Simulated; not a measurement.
NaHO, space group P4/nmm, a charge-density difference against the sublattices

Program: the program's Python interface.

Notebook, run cell by cell (the value of a cell's last expression is shown):

**Cell 1**
```python
import dft as az
import numpy as np
```

**Cell 2**
```python
VECTORS = np.array([
    [4.410347, 0.0, 0.0],
    [0.0, 4.410347, 0.0],
    [0.0, 0.0, 3.215393],
])
SITES = [
    ("Na", [0.0, 0.0, 0.0]),
    ("Na", [0.5, 0.5, 0.0]),
    ("H", [0.0, 0.5, 0.535676]),
    ("H", [0.5, 0.0, 0.464324]),
    ("O", [0.0, 0.5, 0.235236]),
    ("O", [0.5, 0.0, 0.764764]),
]
```

**Cell 3**
```python
def crystal_on(cell):
    crystal = az.Crystal(lattice=az.Lattice.of(cell))
    for symbol, position in SITES:
        crystal = crystal.atom(symbol, position)
    return crystal

# one cutoff and one grid for all runs, so that the fields can be subtracted
def solve(crystal):
    return (
        crystal.calculation()
        .functional("pbesol", dispersion="D3(BJ)")
        .occupations("fermi_dirac", width=0.01)  # fractional filling near the Fermi level
        .mixing("anderson", ndim=4, beta=0.4)
        .scf(max_iterations=150)
        .basis(460, grid_basis="typed")  # cutoff of the orbital basis
        .kpoints(4, 4, 6)  # sampling of the Brillouin zone
        .density()
        .run(threads=1)
    )
```

**Cell 4**
```python
whole = solve(crystal_on(VECTORS))
difference = whole.density().channels[0].density_e_per_ang3.copy()
binding = whole.report["free_energy_ev"]
for element in ["Na", "H", "O"]:
    part = az.Crystal(lattice=az.Lattice.of(VECTORS))
    for symbol, position in SITES:
        if symbol == element:
            part = part.atom(symbol, position)
    alone = solve(part)
    difference -= alone.density().channels[0].density_e_per_ang3
    binding -= alone.report["free_energy_ev"]
    print(f"{element} sublattice: {alone.report['n_electrons']:g} electrons, {alone.report['n_iterations']} iterations")
```
Output:
```text
Na sublattice: 18 electrons, 6 iterations
H sublattice: 2 electrons, 5 iterations
O sublattice: 12 electrons, 8 iterations
```

**Cell 5**
```python
voxel = abs(np.linalg.det(VECTORS)) / difference.size
print(f"energy of the crystal less its unpolarised sublattices: {binding / len(SITES):.4f} eV/atom")
print(f"net charge of the difference {difference.sum() * voxel:.5f} e, charge rearranged {0.5 * np.abs(difference).sum() * voxel:.3f} e")
print(f"extremes {difference.min():.4f} and {difference.max():.4f} e/A^3")
for (symbol, position) in SITES:
    index = tuple(int(round(p * n)) % n for p, n in zip(position, difference.shape))
    print(f"  change of the pseudo-density at the grid point nearest {symbol}: {difference[index]:+.4f} e/A^3")
profile = difference.mean(axis=(0, 1))
print("planar mean along the third vector:", np.round(profile[:: max(len(profile) // 12, 1)], 4))
```
Output:
```text
energy of the crystal less its unpolarised sublattices: -3.9369 eV/atom
net charge of the difference -0.00000 e, charge rearranged 1.194 e
extremes -0.4010 and 0.8251 e/A^3
  change of the pseudo-density at the grid point nearest Na: +0.0010 e/A^3
  change of the pseudo-density at the grid point nearest Na: +0.0010 e/A^3
  change of the pseudo-density at the grid point nearest H: +0.5843 e/A^3
  change of the pseudo-density at the grid point nearest H: +0.5843 e/A^3
  change of the pseudo-density at the grid point nearest O: -0.1362 e/A^3
  change of the pseudo-density at the grid point nearest O: -0.1362 e/A^3
planar mean along the third vector: [ 0.0044  0.0071  0.0142  0.0019 -0.0181 -0.0074  0.0001 -0.0074 -0.0181
  0.0019  0.0142  0.0071]
```

Caveats:
- These settings explore the input space; cutoff and mesh may be short of convergence.
- Densities and potentials on the grid are those of the valence electrons, and inside the cores they hang on the potentials used.
- This cell is a computed structure, which may not be the phase found in nature.
- Charge moved counts every rearrangement, bonding and polarisation too, and is no transfer between atoms; the bare sublattices are artificial references. Values near the nuclei depend on the potentials.
- Hardware and time: 6.3 s on 1 thread of Arm Neoverse V1 (shared host), peak memory 0.29 GiB.
